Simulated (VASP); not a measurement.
# FeSi2 (Linzhiite) (P4/mmm) in VASP: settings compared

One crystal, FeSi2 (Linzhiite), is run at these levels: r2SCAN, AM05, PBE+D3(BJ); tasks: relaxation of cell and atoms.

Program: VASP 6.6.1. These are calculated values, not measurements. Logs are shortened: lines on timing, memory, paths and dates and some standing lists are left out, and cuts for length are marked.

## (1) The structure

It takes space group P4/mmm (No. 123, tetragonal). The conventional cell has a = 2.684 Å, b = 2.684 Å, c = 5.128 Å, α = 90.00°, β = 90.00°, γ = 90.00°. Around Fe (site symmetry 4/mmm) lie 8 Si at 2.35 Å and 4 Fe at 2.68 Å. Si (site symmetry 4mm) is surrounded by 4 Fe at 2.35 Å and 5 Si at 2.36 to 2.68 Å.

## (2) Relaxation of cell and atoms, r2SCAN

The input, INCAR:

```
SYSTEM = FeSi2
ALGO = Normal
EDIFF = 1E-6
EDIFFG = -0.01
ENCUT = 600
IBRION = 2
ISIF = 3
ISMEAR = 1
LASPH = .True.
LCHARG = .False.
LMIXTAU = .True.
LREAL = .False.
LWAVE = .False.
METAGGA = R2SCAN
NELM = 80
NSW = 90
PREC = Accurate
SIGMA = 0.1
```

The input, KPOINTS:

```
k-points
0
Gamma
  14 14 8
  0 0 0
```

The input, POSCAR:

```
FeSi2
1.0
    2.6840000000      0.0000000000      0.0000000000
    0.0000000000      2.6840000000      0.0000000000
    0.0000000000      0.0000000000      5.1280000000
Fe Si
1 2
Direct
    0.0000000000      0.0000000000      0.0000000000
    0.5000000000      0.5000000000      0.2700000000
    0.5000000000      0.5000000000      0.7300000000
```

Potentials or basis: VASP PAW PBE potentials, release 64 (Fe, Si).

The run is started by

```bash
$ cat potpaw_PBE.64/Fe/POTCAR potpaw_PBE.64/Si/POTCAR > POTCAR
$ mpirun -np 1 vasp_std > vasp.out
```

OUTCAR:

```text
SYSTEM = FeSi2
   EDIFF = 1E-6
   EDIFFG = -0.01
   ENCUT = 600
   IBRION = 2
   ISIF = 3
   ISMEAR = 1
   LASPH = .True.
   LREAL = .False.
   METAGGA = R2SCAN
   NELM = 80
   NSW = 90
   PREC = Accurate

 ion  position               nearest neighbor table
   1  0.000  0.000  0.000-   2 2.35   3 2.35   2 2.35   3 2.35   2 2.35   3 2.35   2 2.35   3 2.35

   2  0.500  0.500  0.270-   1 2.35   1 2.35   1 2.35   1 2.35   3 2.36   3 2.77
   3  0.500  0.500  0.730-   1 2.35   1 2.35   1 2.35   1 2.35   2 2.36   2 2.77

  LATTYP: Found a simple tetragonal cell.
 ALAT       =     2.6840000000
 C/A-ratio  =     1.9105812221

  Lattice vectors:

 A1 = (   2.6840000000,   0.0000000000,   0.0000000000)
 A2 = (   0.0000000000,   2.6840000000,   0.0000000000)
 A3 = (   0.0000000000,   0.0000000000,   5.1280000000)

Analysis of symmetry for initial positions (statically):
=====================================================================
 Subroutine PRICEL returns:
 Original cell was already a primitive cell.

 Routine SETGRP: Setting up the symmetry group for a
 simple tetragonal supercell.

 Subroutine GETGRP returns: Found 16 space group operations
 (whereof 16 operations were pure point group operations)
 out of a pool of 16 trial point group operations.

The static configuration has the point symmetry D_4h.

Analysis of symmetry for dynamics (positions and initial velocities):
=====================================================================
 Subroutine PRICEL returns:
 Original cell was already a primitive cell.

 Routine SETGRP: Setting up the symmetry group for a
 simple tetragonal supercell.

 Subroutine GETGRP returns: Found 16 space group operations
 (whereof 16 operations were pure point group operations)
 out of a pool of 16 trial point group operations.

The dynamic configuration has the point symmetry D_4h.

 Subroutine INISYM returns: Found 16 space group operations
 (whereof 16 operations are pure point group operations),
 and found     1 'primitive' translations

----------------------------------------------------------------------------------------

                                     Primitive cell

  volume of cell :      36.9414

  direct lattice vectors                    reciprocal lattice vectors
     2.684000000  0.000000000  0.000000000     0.372578241  0.000000000  0.000000000
[... 109 lines left out ...]
  volume/ion in A,a.u.               =      12.31        83.10
  Fermi-wavevector in a.u.,A,eV,Ry     =   1.238636  2.340683 20.874330  1.534220
  Thomas-Fermi vector in A             =   2.373153
   LORBIT       =      0    0 simple, 1 ext, 2 COOP (PROOUT), +10 PAW based schemes
   METAGGA = R2SCAN    functional components
   LHFCALC =     F    Hartree Fock is set to
   AEXX    =    0.0000 exact exchange contribution
   IVDW    =     0    specifies the selected vdW correction
   LEPSILON=     F    determine dielectric tensor
   LRPA    =     F    only Hartree local field effects (RPA)
 conjugate gradient relaxation of ions
 non-spin polarized calculation
 Methfessel and Paxton  Order N= 1 SIGMA  =   0.10
  energy-cutoff  :      600.00
  volume of cell :       36.94
 maximum number of plane-waves:      1252
 NGX is ok and might be reduce to    24
   NGX = 11   NGY = 11   NGZ = 21

--------------------------------------- Ionic step        1  -------------------------------------------

 number of electron      16.0000000 magnetization

 Free energy of the ion-electron system (eV)
  ---------------------------------------------------
  ext. energy  EPLUGINS =         0.00000000
  ---------------------------------------------------
  free energy    TOTEN  =       -32.55648802 eV

  energy without entropy =      -32.55622390  energy(sigma->0) =      -32.55639998

------------------------ aborting loop because EDIFF is reached ----------------------------------------

  FORCE on cell =-STRESS in cart. coord.  units (eV):
  Direction    XX          YY          ZZ          XY          YZ          ZX
  --------------------------------------------------------------------------------------
  -------------------------------------------------------------------------------------
  Total       -0.1302607     -0.1302607     -0.5753587      0.0000000      0.0000000     -0.0000000
  in kB       -5.6495132     -5.6495132    -24.9537738      0.0000000      0.0000000     -0.0000000
  external PRESSURE =     -12.0842667 kB  Pullay stress =       0.0000000 kB
[... 135 lines left out ...]
--------------------------------------- Ionic step        5  -------------------------------------------

 number of electron      15.9999999 magnetization

 Free energy of the ion-electron system (eV)
  ---------------------------------------------------
  ext. energy  EPLUGINS =         0.00000000
  ---------------------------------------------------
  free energy    TOTEN  =       -32.55970365 eV

  energy without entropy =      -32.55959909  energy(sigma->0) =      -32.55966879

 E-fermi :  10.2216     XC(G=0): -12.8350

 val. band max:       10.2181375387   @ k =   0.3571   0.2857   0.1250
 cond. band min:      10.2332266500   @ k =   0.4286   0.2143   0.0000
 fundamental gap:      0.0150891113
 Fermi energy:        10.2215711409

 k-point     1 :       0.0000    0.0000    0.0000
  band No.  band energies     occupation
      1      -4.6982      2.00000
      2       0.4047      2.00000
      3       1.6176      2.00000
      4       6.4785      2.00000
      5       8.3794      2.00000
      6       8.4489      2.00000
      7       8.4489      2.00000
      8       9.2014      2.00000
      9      14.9389      0.00000
     10      14.9389      0.00000
     11      17.1536      0.00000
     12      17.6040      0.00000
[... 331 lines left out ...]
 k-point    24 :       0.3571    0.2143    0.0000
  band No.  band energies     occupation
      1      -1.2117      2.00000
      2       2.7699      2.00000
      3       4.1416      2.00000
      4       4.7628      2.00000
      5       6.1917      2.00000
      6       7.4927      2.00000
      7       8.0157      2.00000
      8       9.4654      2.00000
      9      10.1926      1.46773
     10      12.8733      0.00000
     11      12.9599      0.00000
     12      14.4172      0.00000

 [... further k-points ...]

------------------------ aborting loop because EDIFF is reached ----------------------------------------

  FORCE on cell =-STRESS in cart. coord.  units (eV):
  Direction    XX          YY          ZZ          XY          YZ          ZX
  --------------------------------------------------------------------------------------
  -------------------------------------------------------------------------------------
  Total       -0.0092379     -0.0092379      0.0193798      0.0000000      0.0000000      0.0000000
  in kB       -0.4033567     -0.4033567      0.8461892      0.0000000      0.0000000      0.0000000
  external PRESSURE =       0.0131586 kB  Pullay stress =       0.0000000 kB
[... 18 lines left out ...]
  FREE ENERGIE OF THE ION-ELECTRON SYSTEM (eV)
  ---------------------------------------------------
  free  energy   TOTEN  =       -32.5597036451 eV

  energy  without entropy=      -32.5595990947  energy(sigma->0) =      -32.55966879

 reached required accuracy - stopping structural energy minimisation
```

OSZICAR:

```text
N       E                     dE             d eps       ncg     rms          rms(c)
DAV:   1     0.650800821051E+02    0.65080E+02   -0.81803E+03  4336   0.156E+03
DAV:   2    -0.310043663416E+02   -0.96084E+02   -0.88046E+02  4348   0.272E+02
DAV:   3    -0.362234336166E+02   -0.52191E+01   -0.49644E+01  5676   0.723E+01
[... 44 lines left out ...]
DAV:   1    -0.325598659972E+02   -0.23844E-03   -0.39162E-03  5160   0.112E+00    0.135E-01
DAV:   2    -0.325601831220E+02   -0.31712E-03   -0.31361E-03  6056   0.139E+00    0.176E-01
DAV:   3    -0.325597071707E+02    0.47595E-03   -0.14729E-03  6056   0.962E-01    0.305E-02
DAV:   4    -0.325597042633E+02    0.29074E-05   -0.38339E-05  4540   0.645E-02    0.876E-03
DAV:   5    -0.325597036451E+02    0.61815E-06   -0.30892E-06  4768   0.393E-02
   5 F= -.32559704E+02 E0= -.32559669E+02  d E =-.713185E-04
```

CONTCAR:

```text
FeSi2
   1.00000000000000
     2.6815471841387901    0.0000000000000000   -0.0000000000000000
     0.0000000000000000    2.6815471841387901    0.0000000000000000
     0.0000000000000000    0.0000000000000000    5.1029579886290266
  Fe              Si
     1     2
Direct
     0.0000000000000000    0.0000000000000000    0.0000000000000000
     0.5000000000000000    0.5000000000000000    0.2714095806492158
     0.5000000000000000    0.5000000000000000    0.7285904193507843

  0.00000000E+00  0.00000000E+00  0.00000000E+00
  0.00000000E+00  0.00000000E+00  0.00000000E+00
  0.00000000E+00  0.00000000E+00  0.00000000E+00
```

Wall time 6.1 min (1 thread of Intel Xeon 6975P-C (Granite Rapids), shared host); peak memory 0.26 GiB.

What came out:

* Free energy: -32.5597 eV
* Relaxed volume: 12.23 Å³/atom
* Relaxed cell: a = 2.682 Å, b = 2.682 Å, c = 5.103 Å, α = 90.00°, β = 90.00°, γ = 90.00°
* Space group after relaxing (to 0.05 Å): P4/mmm (No. 123)
* Energy gained by relaxing: 1.1 meV/atom
* Ionic steps: 5
* Pressure after relaxing: 0.0 GPa
* Largest force after relaxing: 0.004 eV/Å
* Band gap on the k mesh: none (metal or under the smearing width)

Forces on the atoms (eV/Å):
```
Fe   0.000  0.000  0.000
Si   0.000  0.000  0.004
Si   0.000  0.000 -0.004
```

The path:
```tsv
step	energy change (eV)	largest force (eV/Å)	pressure (GPa)	volume (Å³)
1	0.0000	0.2279	-1.21	36.94
2	-0.0013	0.1145	1.38	36.45
3	-0.0031	0.0413	0.25	36.66
4	-0.0031	0.0380	-0.19	36.74
5	-0.0032	0.0043	0.00	36.69
```

Final structure:
```cif
data_structure
_symmetry_space_group_name_H-M 'P 1'
_symmetry_Int_Tables_number 1
_cell_length_a 2.6815
_cell_length_b 2.6815
_cell_length_c 5.1030
_cell_angle_alpha 90.000
_cell_angle_beta 90.000
_cell_angle_gamma 90.000
_cell_volume 36.69
loop_
_atom_site_label
_atom_site_type_symbol
_atom_site_fract_x
_atom_site_fract_y
_atom_site_fract_z
_atom_site_occupancy
Fe1 Fe 0.00000 0.00000 0.00000 1
Si1 Si 0.50000 0.50000 0.27141 1
Si2 Si 0.50000 0.50000 0.72859 1
```

Levels at points of the mesh, in eV from the Fermi level:
| k point | band 6 | band 7 | band 8 | band 9 | band 10 | band 11 |
| --- | --- | --- | --- | --- | --- | --- |
| (0.00, 0.00, 0.00) | -1.77 | -1.77 | -1.02 | 4.72 | 4.72 | 6.93 |
| (0.50, 0.00, 0.00) | -3.35 | -2.50 | -1.35 | 0.10 | 1.46 | 2.43 |
| (0.50, 0.50, 0.00) | -3.69 | -2.46 | 0.23 | 0.78 | 2.69 | 3.00 |
| (0.00, 0.00, 0.50) | -1.82 | -1.82 | -1.02 | 2.57 | 5.94 | 5.94 |
| (0.50, 0.00, 0.50) | -2.60 | -2.49 | -1.36 | 0.62 | 2.42 | 4.98 |
| (0.50, 0.50, 0.50) | -3.73 | -2.00 | 0.23 | 0.26 | 0.26 | 1.17 |

Caveat: the PAW data sets were made with another functional, which shifts forces and pressure a little. Spin polarisation is off, so any magnetic state and its effect on volume and gap are missing.

## (3) Relaxation of cell and atoms, r2SCAN

This run uses another cell than the first one, of 12.23 Å³/atom, 0.993 times its volume.

INCAR, as its differences from that of step 2:

```diff
@@ -2,4 +2,4 @@
 ALGO = Normal
-EDIFF = 1E-6
-EDIFFG = -0.01
+EDIFF = 1E-7
+EDIFFG = -0.005
 ENCUT = 600
```

KPOINTS is that of step 2.

The input, POSCAR:

```
FeSi2                                   
1.0
    2.6815471841      0.0000000000     -0.0000000000
    0.0000000000      2.6815471841      0.0000000000
    0.0000000000      0.0000000000      5.1029579886
  Fe              Si            
     1     2
Direct
     0.0000000000000000    0.0000000000000000    0.0000000000000000
     0.5000000000000000    0.5000000000000000    0.2714095806492158
     0.5000000000000000    0.5000000000000000    0.7285904193507843
```

Potentials or basis: VASP PAW PBE potentials, release 64 (Fe, Si).

The run is started by

```bash
$ cat potpaw_PBE.64/Fe/POTCAR potpaw_PBE.64/Si/POTCAR > POTCAR
$ mpirun -np 1 vasp_std > vasp.out
```

Wall time 3 min (1 thread of Intel Xeon 6975P-C (Granite Rapids), shared host); peak memory 0.25 GiB.

Results (log left out):

| Item | Value |
| --- | --- |
| Free energy | -32.5596 eV |
| Relaxed volume | 12.23 Å³/atom |
| Relaxed cell | a = 2.681 Å, b = 2.681 Å, c = 5.104 Å, α = 90.00°, β = 90.00°, γ = 90.00° |
| Space group after relaxing (to 0.05 Å) | P4/mmm (No. 123) |
| Energy gained by relaxing | 0.0 meV/atom |
| Ionic steps | 2 |
| Pressure after relaxing | 0.0 GPa |
| Band gap on the k mesh | none (metal or under the smearing width) |

Final structure:
```
CELL_PARAMETERS angstrom
2.68099 0.00000 0.00000
0.00000 2.68099 0.00000
0.00000 0.00000 5.10439
ATOMIC_POSITIONS crystal
Fe 0.00000 0.00000 0.00000
Si 0.50000 0.50000 0.27145
Si 0.50000 0.50000 0.72855
```

Levels at points of the mesh, in eV from the Fermi level:
| k point | band 4 | band 5 | band 6 | band 7 | band 8 | band 9 | band 10 | band 11 | band 12 |
| --- | --- | --- | --- | --- | --- | --- | --- | --- | --- |
| (0.00, 0.00, 0.00) | -3.74 | -1.85 | -1.77 | -1.77 | -1.02 | 4.72 | 4.72 | 6.92 | 7.38 |
| (0.50, 0.00, 0.00) | -4.98 | -4.27 | -3.35 | -2.50 | -1.34 | 0.09 | 1.46 | 2.43 | 8.11 |
| (0.50, 0.50, 0.00) | -4.93 | -4.93 | -3.68 | -2.47 | 0.23 | 0.78 | 2.70 | 3.00 | 3.00 |
| (0.00, 0.00, 0.50) | -3.72 | -2.66 | -1.82 | -1.82 | -1.02 | 2.57 | 5.95 | 5.95 | 6.56 |
| (0.50, 0.00, 0.50) | -6.77 | -3.55 | -2.60 | -2.49 | -1.36 | 0.62 | 2.42 | 4.97 | 5.18 |
| (0.50, 0.50, 0.50) | -4.89 | -3.73 | -3.73 | -2.00 | 0.23 | 0.26 | 0.26 | 1.17 | 2.88 |

Caveat: the PAW data sets were made with another functional, which shifts forces and pressure a little. Spin polarisation is off, so any magnetic state and its effect on volume and gap are missing.

## (4) Relaxation of cell and atoms, AM05

The input, INCAR:

```
  PREC = Accurate
  ENCUT = 600
  EDIFF = 1E-6
  ISMEAR = 1
  SIGMA = 0.1
  LREAL = False
  LASPH = True
  NELM = 80
  ALGO = Normal
  ISIF = 3
  LWAVE = False
  LCHARG = False
  GGA = AM
  IBRION = 2
  NSW = 90
  EDIFFG = -0.01
```

The input, KPOINTS:

```
regular mesh
0
Gamma
  14 14 8
```

The input, POSCAR:

```
FeSi2
1.0
    2.6840000000      0.0000000000      0.0000000000
    0.0000000000      2.6840000000      0.0000000000
    0.0000000000      0.0000000000      5.1280000000
Fe Si
1 2
Direct
    0.0000000000      0.0000000000      0.0000000000
    0.5000000000      0.5000000000      0.2700000000
    0.5000000000      0.5000000000      0.7300000000
```

The run is started by

```bash
$ cat potpaw_PBE.64/Fe/POTCAR potpaw_PBE.64/Si/POTCAR > POTCAR
$ mpirun -np 1 vasp_std > vasp.out
```

Run time: 2.2 min. Hardware: 1 thread of Intel Xeon 6975P-C (Granite Rapids), shared host; peak memory 0.25 GiB.

The run converged. Its results:

```yaml
Free_energy: -21.5466 eV
Relaxed_volume: 12.14 Å³/atom
Relaxed_cell: a = 2.670 Å, b = 2.670 Å, c = 5.108 Å, α = 90.00°, β = 90.00°, γ = 90.00°
Space_group_after_relaxing_to_0.05_Å: P4/mmm (No. 123)
Energy_gained_by_relaxing: 2.4 meV/atom
Ionic_steps: 6
Pressure_after_relaxing: 0.0 GPa
Largest_force_after_relaxing: 0.003 eV/Å
Band_gap_on_the_k_mesh: none (metal or under the smearing width)
```

Forces on the atoms (eV/Å):
```
Fe   0.000  0.000  0.000
Si   0.000  0.000  0.003
Si   0.000  0.000 -0.003
```

Stress tensor (GPa, compression positive):
```
 0.04  0.00  0.00
 0.00  0.04  0.00
 0.00  0.00 -0.06
```

The path:
| step | energy change (eV) | largest force (eV/Å) | pressure (GPa) | volume (Å³) |
| --- | --- | --- | --- | --- |
| 1 | 0.0000 | 0.2732 | -2.45 | 36.94 |
| 2 | -0.0021 | 0.0486 | 2.84 | 35.94 |
| 3 | -0.0065 | 0.1087 | 0.34 | 36.39 |
| 4 | -0.0069 | 0.0670 | -0.26 | 36.45 |
| 5 | -0.0070 | 0.0128 | -0.08 | 36.43 |
| 6 | -0.0071 | 0.0032 | 0.00 | 36.41 |

Final structure:
```yaml
crystal:
  lattice:
    - [2.66983, 0.00000, 0.00000]
    - [0.00000, 2.66983, 0.00000]
    - [0.00000, 0.00000, 5.10805]
  atoms:
    - { symbol: Fe, position: [0.00000, 0.00000, 0.00000] }
    - { symbol: Si, position: [0.50000, 0.50000, 0.27214] }
    - { symbol: Si, position: [0.50000, 0.50000, 0.72786] }
```

Levels at points of the mesh, in eV from the Fermi level:
```
           k point  band 6  band 7  band 8  band 9  band 10  band 11
(0.00, 0.00, 0.00)   -1.51   -1.51   -0.60    4.69     4.69     6.53
(0.50, 0.00, 0.00)   -3.26   -2.06   -1.09    0.09     1.52     2.29
(0.50, 0.50, 0.00)   -3.22   -2.32    0.18    0.67     2.59     2.94
(0.00, 0.00, 0.50)   -1.56   -1.56   -0.60    2.53     5.87     5.87
(0.50, 0.00, 0.50)   -2.50   -2.06   -1.11    0.62     2.40     4.85
(0.50, 0.50, 0.50)   -3.29   -1.84    0.18    0.34     0.34     1.06
```

Caveat: the PAW data sets were made with another functional, which shifts forces and pressure a little.

(Continued in part 2 of 2.)
